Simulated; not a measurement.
# HfPOs: a trial structure relaxed, part 3 of 3

Aim: relax HfPOs from this start, structure listed in a database for this formula (P-62m, No. 189), and see where it ends.

DFT PBE, scalar-relativistic, plane waves, PAW.

## (4) The relaxation

Contents of input.yaml:

```yaml
crystal:
  lattice:
    - [6.4411965079, 0.0, 0.0]
    - [-3.220598254, 5.5782398066, 0.0]
    - [0.0, 0.0, 3.8278548818]
  atoms:
    - { symbol: Hf, position: [0.415990487, 0.415990487, 0.5] }
    - { symbol: Hf, position: [0.584009513, 0.0, 0.5] }
    - { symbol: Hf, position: [0.0, 0.584009513, 0.5] }
    - { symbol: P, position: [0.6666666667, 0.3333333333, 0.0] }
    - { symbol: P, position: [0.3333333333, 0.6666666667, 0.0] }
    - { symbol: P, position: [0.0, 0.0, 0.5] }
    - { symbol: Os, position: [0.7526706098, 0.7526706098, 0.0] }
    - { symbol: Os, position: [0.2473293902, 0.0, 0.0] }
    - { symbol: Os, position: [0.0, 0.2473293902, 0.0] }
basis:
  ecutwfc: 420
kpoints:
  mp_grid: { grid: [6, 6, 10] }
hamiltonian:
  xc: pbe
scf:
  occupations: { method: gaussian, width: 0.1 }
output:
  forces: true
  stress: true
  eigenvalues: true
  write_density: true
  write_potential: true
  elf: true
  volumetric_format: npy
relax:
  adjacent_minimum: "off"
  f_tol: 0.01
  max_steps: 80
  cell: { stress_tol: 0.05 }
```

On the command line:

```console
> dft run input.yaml --threads 1 --pin off --max-ram 2560MiB --backend cpu --events-out ev --progress --plain --runs-dir out
```

The program printed:

```text
Warning: RAYON_NUM_THREADS=1 ignored (pool sized by the plan → 1); use --threads N
Engine: dft, aarch64-unknown-linux-gnu
Pseudopotentials: kind: paw
Pseudopotential: Hf, paw, valence charge 26, recommended cutoff 420 eV (normal), Hf.paw
Pseudopotential: P, paw, valence charge 5, recommended cutoff 420 eV (normal), P.paw
Pseudopotential: Os, paw, valence charge 16, recommended cutoff 420 eV (normal), Os.paw
Functional definition: PBE
  parameter kappa = 0.804
  parameter beta = 0.06672455060314922
  exchange = pbe_x(kappa = kappa, mu = beta*pi^2/3)
  correlation = pbe_c(beta = beta)
Crystal: 9 atoms, lattice volume = 137.537 Å³
Basis set: ecut = 420 eV, 2725 PW (Γ), exchange–correlation on 90×90×54 points (8 copies of the dense FFT grid, shifted against one another)
Bands: 85, of which v1, the nominal top of the filled ones, is band 71 counted from 1 (70 counted from 0)
Symmetry: 12 space group operations
Space group: P-62m (ITA 189), of the structure as read, at distance tolerance 5.2e-5 Å
k-points: 42 of 360 (time reversal used)
Non-local potential: Hf, projectors of the file, l = 0: 3, l = 1: 2, l = 2: 2, l = 3: 3
Non-local potential: P, projectors of the file, l = 0: 2, l = 1: 2, l = 2: 2
Non-local potential: Os, projectors of the file, l = 0: 3, l = 1: 2, l = 2: 2, l = 3: 1
PAW form: soft (Blöchl's): semilocal exchange-correlation on the pseudo side does not see the compensation charge
PAW one-centre angular grid: Hf, 590 points (default); XC on 64 Gauss nodes
PAW one-centre angular grid: P, 110 points (default); XC on 64 Gauss nodes
PAW one-centre angular grid: Os, 590 points (default); XC on 64 Gauss nodes
Initial density: superposition of atomic densities (neutral atoms: chi_scale 0, normalization atom), corrected by the library's trained network
Initial wavefunctions: pseudopotential atomic-orbital guess
Functional: x = pbe(κ = 0.804, μ = 0.2195149727645171), c = pbe(β = 0.06672455060314922)
SCF iter   1: F=—  HF=-83592.596849 eV  |F-HF|=—  |Δ(HF+E_count)|=         —  Δρ=4.81e-3  dr2=1.94e-2  ethr=1.77e-3  ⟨swp⟩=5.5  Hψ=12008  notcnv=0  defer=4
preconditioner: auto → Kerker (q_TF=auto, 2.740 Å⁻¹)  [metal: Δε(μ)=0.008 eV  Ē_g=14.469 eV  σ=0.100 eV  W_gap=0.04  n_scr=44 (ndim 8)  ℏωp=33.4 eV  f_vac=0.000  D(μ)=5.96/eV (n_scr^D=56)]
SCF iter   2: F=—  HF=-83592.596838 eV  |F-HF|=—  |Δ(HF+E_count)|=   1.09e-5  Δρ=2.72e-3  dr2=6.55e-3  ethr=1.38e-5  ⟨swp⟩=2.0  Hψ=5506  notcnv=0  defer=4
SCF iter   3: F=—  HF=-83592.596797 eV  |F-HF|=—  |Δ(HF+E_count)|=   4.19e-5  Δρ=4.59e-4  dr2=3.06e-4  ethr=4.64e-6  ⟨swp⟩=2.0  Hψ=4235  notcnv=0  defer=4
SCF iter   4: F=—  HF=-83592.596816 eV  |F-HF|=—  |Δ(HF+E_count)|=   1.99e-5  Δρ=1.98e-4  dr2=4.82e-5  ethr=2.17e-7  ⟨swp⟩=2.0  Hψ=6126  notcnv=0  defer=4
SCF iter   5: F=—  HF=-83592.596735 eV  |F-HF|=—  |Δ(HF+E_count)|=   8.10e-5  Δρ=1.06e-4  dr2=1.15e-5  ethr=3.42e-8  ⟨swp⟩=2.7  Hψ=6401  notcnv=0  defer=4
SCF iter   6: F=—  HF=-83592.596679 eV  |F-HF|=—  |Δ(HF+E_count)|=   5.61e-5  Δρ=2.25e-5  dr2=7.09e-7  ethr=8.12e-9  ⟨swp⟩=2.0  Hψ=4247  notcnv=0  defer=4
SCF iter   7: F=-83592.596679 eV  HF=-83592.596679 eV  |F-HF|=1.64e-8  |Δ(HF+E_count)|=   1.23e-7  Δρ=3.65e-6  dr2=3.01e-8  ethr=7.09e-11  ⟨swp⟩=12.6  Hψ=26024  notcnv=0
SCF 1 converged in 7 iterations: F = -83592.596679 eV  dr2 = 3.01e-8
relax step   1: F+E_penalty+E_count = -83592.59667916 eV  Δ(F+E_penalty+E_count) = +0.000e0 eV  max|allowed force component| = 4.054e-2 eV/Å  Δτ_max = 0.0000 Å  P = -0.325 GPa  Ω = 137.537 Å³  (7 SCF iters, dr2 threshold 1.00e-7 eV, accepted)
[... 12 lines left out ...]
relax step   2: F+E_penalty+E_count = -83592.59476944 eV  Δ(F+E_penalty+E_count) = +1.910e-3 eV  max|allowed force component| = 2.388e-1 eV/Å  Δτ_max = 0.0152 Å  P = +0.364 GPa  Ω = 137.228 Å³  energy of the carried Pulay correction = +1.163e-4 eV  (6 SCF iters, dr2 threshold 9.00e-7 eV, rejected (line search))
[... 13 lines left out ...]
relax step   3: F+E_penalty+E_count = -83592.59937084 eV  Δ(F+E_penalty+E_count) = -2.692e-3 eV  max|allowed force component| = 3.389e-2 eV/Å  Δτ_max = 0.0057 Å  P = +0.061 GPa  Ω = 137.343 Å³  energy of the carried Pulay correction = +7.304e-5 eV  (8 SCF iters, accepted)
[... 12 lines left out ...]
relax step   4: F+E_penalty+E_count = -83592.59954722 eV  Δ(F+E_penalty+E_count) = -1.764e-4 eV  max|allowed force component| = 2.014e-2 eV/Å  Δτ_max = 0.0010 Å  P = -0.019 GPa  Ω = 137.395 Å³  energy of the carried Pulay correction = +5.323e-5 eV  (6 SCF iters, dr2 threshold 1.18e-7 eV, accepted)
[... 12 lines left out ...]
relax step   5: F+E_penalty+E_count = -83592.59958227 eV  Δ(F+E_penalty+E_count) = -3.504e-5 eV  max|allowed force component| = 2.447e-3 eV/Å  Δτ_max = 0.0010 Å  P = +0.021 GPa  Ω = 137.370 Å³  energy of the carried Pulay correction = +6.275e-5 eV  (6 SCF iters, dr2 threshold 2.53e-8 eV, accepted)
[... 15 lines left out ...]
relax step   6: F+E_penalty+E_count = -83592.59949969 eV  Δ(F+E_penalty+E_count) = +8.258e-5 eV  max|allowed force component| = 2.450e-3 eV/Å  Δτ_max = 0.0000 Å  P = +0.022 GPa  Ω = 137.370 Å³  stress off target by 2.33e-2 GPa  SCF on the basis re-selected at this cell (its energy is not comparable with the rows above)  (8 SCF iters)
basis re-selected at this cell: Δ(F+E_penalty+E_count) = +8.258e-5 eV, ΔP = +0.001 GPa vs the last step (what re-selecting the basis moved, of the pressure what is left beyond the Pulay correction that the steps carried, after the strain that the cell walked since its last selection, with what the two solves' SCF thresholds leave and, on support functions, any second-order correction that the steps lacked; it is no measure of the basis error at this ecutwfc). This SCF's stress stands 2.33e-2 GPa from its target on what of the cell is left free (relax.cell.stress_tol is 5.00e-2 GPa) and its largest allowed force component is 2.45e-3 eV/Å (relax.f_tol is 1.00e-2 eV/Å): within both
SCF converged after 8 iterations
Free energy (F): -83592.599500 eV
Harris-Foulkes:  -83592.599500 eV  (|F-HF|=2.91e-11)
Internal energy: -83592.569120 eV  (E = F + TS)
E sigma→0 (E₀):  -83592.584310 eV
Entropy (-TS):   -0.030380 eV (-3.376 meV/atom)
Fermi energy:    21.600439 eV
--- Per-component energies (eV) ---
  E_band       = 29.665841
  E_kinetic    = 3192.901218
  E_local      = -18811.928973  (includes V_loc(G=0)·N_el)
  E_nonlocal   = -3642.673600
  E_hartree    = 8759.140069
  E_xc         = -1895.166258
  E_vxc        = -1847.599343  (∫ρ·V_xc dr)
  E_paw        = -49525.283453  (= ΣΔE_a)
  E_vpaw       = 3620.686580  (= ΣTr[D̂ρ^β])
  E_aug_tail   = -0.000189  (compensation charges beyond the density's cutoff)
  E_ewald      = -21669.557935
  E_smearing   = -0.030380  (= −TS)
  E_closure    = -0.000000  (closes the sum)
  Σ components = -83592.599500   (vs F -83592.599500, Δ=0.00e0)
--- Forces (eV/Å), atoms counted from 1 ---
  atom   1  Hf     0.00037658     0.00065226     0.00000000
  atom   2  Hf    -0.00075317    -0.00000000     0.00000000
  atom   3  Hf     0.00037658    -0.00065226     0.00000000
  atom   4  P     -0.00000000     0.00000000     0.00000000
  atom   5  P      0.00000000    -0.00000000     0.00000000
  atom   6  P     -0.00000000    -0.00000000     0.00000000
  atom   7  Os     0.00122482     0.00212144     0.00000000
  atom   8  Os    -0.00244963    -0.00000000     0.00000000
  atom   9  Os     0.00122482    -0.00212144     0.00000000
  max |Σ_I F_I| component: 5.20e-17 eV/Å
--- Stress (GPa, compression-positive) ---
        0.023265      -0.000000       0.000000
       -0.000000       0.023265       0.000000
        0.000000       0.000000       0.019054
  P = ⅓ Tr σ = 0.0219 GPa (0.219 kbar)
--- Band table (eV; the first three rows and the last of 42) ---
  k-point 0: bands = ["-64.3456", "-64.3250", "-64.3250", "-40.5859", "-40.5706", "-40.5706", "-24.1911", "-23.9726", "-23.9726", "-23.8061", "-23.8061", "-23.7681", "-23.7128", "-23.6684", "-23.6684", "-9.5107", "-9.3586", "-9.3586", "-9.3346", "-9.2937", "-9.2937", "-9.2069", "-9.1550", "-9.1550", "7.7294", "9.3133", "9.3816", "9.4283", "9.4285", "9.4285", "9.4472", "9.4472", "9.4521", "9.4521", "9.4644", "9.4644", "9.4655", "9.4655", "9.4661", "9.4667", "9.4687", "9.4687", "9.4720", "9.4720", "9.4740", "9.4742", "9.4860", "10.2432", "14.5774", "14.5774", "14.9493", "15.1822", "15.1822", "16.2713", "16.4323", "16.7634", "16.7634", "17.6528", "17.6528", "18.3927", "18.4800", "18.4800", "18.7423", "19.2183", "19.2183", "19.3368", "19.3368", "21.1479", "21.5406", "21.6330", "21.6330", "21.9775", "22.4606", "22.5879", "22.5879", "23.4948", "23.4948", "24.2102", "24.6825", "24.6825", "24.7799", "25.1730", "25.4618", "25.5714", "25.5714"]
[... 3 lines left out ...]
--- Relaxed structure (5 steps of the walk, 4 accepted, 1 SCFs on fresh bases) ---
  F+E_penalty+E_count = -83592.59949969 eV   max|allowed force component| = 2.450e-3 eV/Å   (the final SCF, on the basis selected at the relaxed cell)
  cell:  # Å, volume = 137.3700 Å³
    - [6.4232577417749654, 2.8787187019347493e-11, 0.0]
    - [-3.211628870912413, 5.562704379417792, 0.0]
    - [0.0, 0.0, 3.844596092743991]
  atoms:
    - { symbol: Hf, position: [0.4169434080505756, 0.41694340805057556, 0.5000000000000001] }
    - { symbol: Hf, position: [0.5830565919494245, 2.088790383977475e-20, 0.5000000000000001] }
    - { symbol: Hf, position: [0.0, 0.5830565919494246, 0.5000000000000001] }
    - { symbol: P, position: [0.6666666666666669, 0.3333333333333333, 0.0] }
    - { symbol: P, position: [0.33333333333333326, 0.6666666666666669, 0.0] }
    - { symbol: P, position: [-3.3452816214085232e-21, -1.0797931984718238e-21, 0.5000000000000001] }
    - { symbol: Os, position: [0.752445770214081, 0.7524457702140811, 0.0] }
    - { symbol: Os, position: [0.2475542297859191, -2.5902803433444688e-21, 0.0] }
    - { symbol: Os, position: [0.0, 0.24755422978591904, 0.0] }
```

It took 6.8 min on 1 thread of Arm Neoverse V1, shared host; peak memory 0.63 GiB.

Relaxation path:

```
step  E - E(step 1) (eV/cell)  largest force component (eV/Å)  pressure (GPa)  volume (Å³)
   1                   0.0000                          0.0405           -0.33       137.54
   2                   0.0019                          0.2388            0.36       137.23
   3                  -0.0027                          0.0339            0.06       137.34
   4                  -0.0029                          0.0201           -0.02       137.40
   5                  -0.0029                          0.0024            0.02       137.37
   6                  -0.0028                          0.0024            0.02       137.37
```

Step 1 is the start. Step 6 repeats the geometry before it on a plane-wave basis chosen anew for that cell, so its energy need not be comparable with the rows above. Step 2 was tried and not accepted.

|  | before | after | change |
| --- | --- | --- | --- |
| a (Å) | 6.441 | 6.423 | -0.3 % |
| b (Å) | 6.441 | 6.423 | -0.3 % |
| c (Å) | 3.828 | 3.845 | +0.4 % |
| volume (Å³/atom) | 15.28 | 15.26 | -0.1 % |
| shortest distance (Å) | 2.471 | 2.463 | -0.3 % |
| space group (0.01 Å) | P-62m | P-62m | same |

The run keeps the 12 symmetry operations of the start, so it could not have lowered the symmetry.

Density in a lattice plane of the grid's cell (edges 6.42 and 3.84 Å, at 0.000 of the third edge), which holds Hf and P and Os.

Values in e/Å³, 8 rows by 12 columns:
```
 0.34  0.52  3.07  5.97  2.71  0.49  0.23  0.16  0.17  0.24  0.35  0.38
 0.55  0.52  0.65  0.89  0.57  0.35  0.46  0.80  0.41  0.24  0.32  0.47
 0.50  0.69  0.41  0.26  0.23  0.37  4.36 13.20  4.08  0.38  0.39  0.68
 0.03  0.57  0.40  0.18  0.16  0.50 10.98 34.41 10.21  0.57  0.44  0.57
 0.50  0.69  0.41  0.26  0.23  0.37  4.36 13.20  4.08  0.38  0.39  0.68
 0.55  0.52  0.65  0.89  0.57  0.35  0.46  0.80  0.41  0.24  0.32  0.47
 0.34  0.52  3.07  5.97  2.71  0.49  0.23  0.16  0.17  0.24  0.35  0.38
 0.33  0.68  5.63  7.80  5.24  0.63  0.22  0.13  0.15  0.26  0.41  0.41
```
Columns run along the first of these edges and rows up along the second, over one cell in 12 and 8 even steps from the bottom left corner. Atoms in the plane (fractional): Hf at (0.58, 0.50), P at (1.00, 0.50), Os at (0.25, 0.00).

ELF in the same plane.

Ten even steps from ' ' (0.00) to '@' (0.84):
```
----::++####**####++====--::....::==========----
====----++######++======::..  ....--============
##****==----======++==::::::--::....--==++****##
++##%%##++------====::--**%%%%%%**--::--**%%%%##
  ::**%%**==------::::++@@@@@@@@@@++..--##%%**::
    ==%%**==::::::..::**@@@@@@@@@@**::::**%%==  
  ::**%%**==------::::++@@@@@@@@@@++..--##%%**::
++##%%##++------====::--**%%%%%%**--::--**%%%%##
##****==----======++==::::::--::....--==++****##
====----++######++======::..  ....--============
----::++####**####++====--::....::==========----
------**%%++--**%%**--==--::::::--====++++====--
```
Columns run along the first of these edges and rows up along the second, over one cell in 24 and 12 even steps from the bottom left corner. Atoms in the plane (fractional): Hf at (0.58, 0.50), P at (1.00, 0.50), Os at (0.25, 0.00).

Both are smooth fields of the valence electrons: close to the nuclei they are not physical.

Outside the cores ELF peaks at 0.79 beside P, off the lines to its neighbours, 1.0 Å from P; 0.78 on the P–Os line, 0.8 Å from P; 0.78 in the shell around P, 0.8 Å from P.

## (5) Results

What follows sums up all 3 parts. Changes of volume or cell count from the first structure of part 1.

Formation energies count from the elements, computed with the same settings in runs not shown here.

```
                          quantity                                                                       value
                              cell  a = 6.423 Å, b = 6.423 Å, c = 3.845 Å, α = 90.00°, β = 90.00°, γ = 120.00°
                       space group                                                             P-62m (No. 189)
                            volume                                                               15.26 Å³/atom
                   gap on the mesh                                                                none (metal)
formation energy from the elements                                                              -0.871 eV/atom
```

What this shows: The space group stayed P-62m, and from the first guess the volume went from 14.99 to 15.26 Å³/atom. With -0.87 eV/atom it lies under the elements, which doesn't yet make it stable against other compounds of them. The runs treat Hf, Os without spin-orbit coupling.
